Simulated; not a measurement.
Runs of the program on ZrC. Symmetry: P6_3/mmc, No. 194, hexagonal system. The conventional cell has a = 3.391 Å, b = 3.391 Å, c = 5.290 Å, α = 90.00°, β = 90.00°, γ = 120.00°. Around Zr (site symmetry -6m2) lie 6 C at 2.36 Å. C (site symmetry -3m) has 6 Zr at 2.36 Å and 2 C at 2.65 Å as nearest neighbours. The cell comes from a database or a generator and needn't be the stable form of this composition.

| task | level | potentials or basis | k mesh | cutoff (eV) | smearing | basis error allowed | mesh quality | gap on the mesh (eV) | pressure (GPa) |
| --- | --- | --- | --- | --- | --- | --- | --- | --- | --- |
| band structure | LDA | all-electron LAPW, scalar-relativistic | 9 × 9 × 5 | 234 | fermi-dirac 0.05 eV | 0.002 eV/atom | not flagged | - | -11.7 |
| density of states | PBEsol | all-electron PAW datasets made for the crystal | 9 × 9 × 5 | 280 | fermi-dirac 0.05 eV | - | not flagged | none | -7.8 |
| band structure | r2SCAN | all-electron LAPW, scalar-relativistic | 9 × 9 × 5 | 235 | fermi-dirac 0.05 eV | 0.002 eV/atom | not flagged | - | (a) |
| single point | PBEsol | all-electron LAPW, scalar-relativistic | 9 × 9 × 5 | 254 | fermi-dirac 0.05 eV | 0.001 eV/atom | not flagged | none | -7.8 |
| single point | PBEsol | all-electron LAPW, scalar-relativistic | 5 × 5 × 3 | 235 | fermi-dirac 0.03 eV | 0.002 eV/atom | coarse | none | -7.8 |
| band structure | PBEsol | all-electron LAPW, scalar-relativistic | 9 × 9 × 5 | 235 | fermi-dirac 0.05 eV | 0.002 eV/atom | not flagged | - | -7.8 |
| phonons | PBEsol | all-electron LAPW, scalar-relativistic | 9 × 9 × 5 | 248 | fermi-dirac 0.05 eV | 0.002 eV/atom | not flagged | none | - |

Alike in all rows: no spin polarisation; cell as given.

Task: Fill in the values left out.

Result: (a) -2.2.

Caveats: some runs use coarse meshes; the program warned that the printed levels may be off, so bands, gaps and densities of states are rough (some runs); the k mesh is thin for a metal, which can move the energy by tens of meV per atom (some runs); a metal's response needs a denser mesh (some runs).

A k mesh can miss the band edges, and the runs leave out spin-orbit coupling on Zr.

A gap of «none» marks a metal or a gap under the smearing width.

Not every run made on this cell is shown here.

Time and hardware: 7 timed runs behind this needed 3.6 s to 2.5 min of wall time each (median 12 s), on 2 threads of Arm Neoverse V1 or Arm Neoverse V2. Among them: PBEsol single point (2 runs, 4 atoms), 3.6 to 11 s each; PBEsol band structure (4 atoms), 12 s; LDA band structure (4 atoms), 12 s; r2SCAN band structure (4 atoms), 15 s; PBEsol phonon run, 2.5 min. Launch command: `dft run input.yaml --threads 2 --pin off --max-ram 8192MiB --backend cpu --events-out ev --progress --plain --runs-dir out`. Each time covers all that its run computed. The hosts were shared, so the times are rough. The program was a development build.
